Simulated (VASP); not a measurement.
Input of a VASP 6.6.1 run:

Contents of run.py:

```python
from ase import Atoms
from ase.calculators.vasp import Vasp
from ase.dft.bandgap import bandgap

atoms = Atoms(
    ['Sb', 'Sb', 'Sb', 'Sb', 'Ga', 'Ga', 'Ga', 'Ga'],
    cell=[[4.320519023674649, -1.3598344139497396e-16, 0.0], [-2.160259511912676, 3.741679232021956, 0.0], [0.0, 0.0, 26.601526957403493]],
    scaled_positions=[[0.3333333299999999, 0.66666666, 0.28193870269212756], [0.66666667, 0.33333334, 0.4160093047560971], [0.3333333299999999, 0.66666666, 0.5500799068200665], [0.66666667, 0.33333334, 0.684150508884036], [0.66666667, 0.33333334, 0.31584949111596416], [0.3333333299999999, 0.66666666, 0.4499200931799336], [0.66666667, 0.33333334, 0.5839906952439031], [0.3333333299999999, 0.66666666, 0.7180612973078725]],
    pbc=True,
)
calc = Vasp(
    directory='calc',
    xc='pbesol',
    pp='PBE',
    setups='recommended',
    prec='Accurate',
    encut=520,
    ediff=1e-06,
    ismear=-1,
    sigma=0.02,
    lreal=False,
    lasph=True,
    nelm=60,
    algo='Fast',
    isif=2,
    lwave=False,
    lcharg=True,
    ldipol=True,
    idipol=3,
    dipol=[0.5, 0.5, 0.5],
    kpts=[7, 7, 1],
    gamma=True,
)
atoms.calc = calc

print('energy (eV):', atoms.get_potential_energy())
print('free energy (eV):', atoms.get_potential_energy(force_consistent=True))
efermi = calc.get_fermi_level()
print('Fermi level (eV):', efermi)
path = atoms.cell.bandpath(npoints=40, eps=1e-4)
print('path:', path.path)
calc.set(kpts=path.kpts, reciprocal=True, icharg=11, isym=0, lcharg=False)
calc.calculate(atoms)
print('gap on the path (eV):', bandgap(calc, efermi=efermi)[0])
print('direct gap on the path (eV):', bandgap(calc, efermi=efermi, direct=True)[0])
```

Potentials or basis: VASP PAW PBE potentials, release 64 (Sb, Ga_d).

The run is started by

```bash
$ python run.py
```

Task: Estimate the band gap along the path.

Result: None (metal or under the smearing width).

Levels at the corners of the path, in eV from the Fermi level:
```csv
point,band 34,band 35,band 36,band 37,band 38,band 39
Γ,-0.19,0.32,0.37,0.37,0.65,0.90
M,-1.49,-0.95,-0.40,-0.24,0.93,1.24
K,-2.32,-1.71,-0.29,0.20,2.11,2.25
Γ,-0.19,0.32,0.37,0.37,0.65,0.90
A,-0.19,0.32,0.37,0.37,0.65,0.90
L,-1.49,-0.95,-0.40,-0.24,0.93,1.24
H,-2.32,-1.71,-0.29,0.20,2.11,2.25
A,-0.19,0.32,0.37,0.37,0.65,0.90
L,-1.49,-0.95,-0.40,-0.24,0.93,1.24
M,-1.49,-0.95,-0.40,-0.24,0.93,1.24
K,-2.32,-1.71,-0.29,0.20,2.11,2.25
H,-2.32,-1.71,-0.29,0.20,2.11,2.25
```

Caveat: the log is that of the step along the path at fixed density, whose energy, stress, charges and moments have no meaning; spin-orbit coupling is left out, which moves the levels of the heavy elements.

Time and hardware: the PBEsol band structure behind this (8 atoms in its input) took 10 min of wall time on one MPI rank of Intel Xeon 6975P-C (Granite Rapids). The host was shared with other jobs.
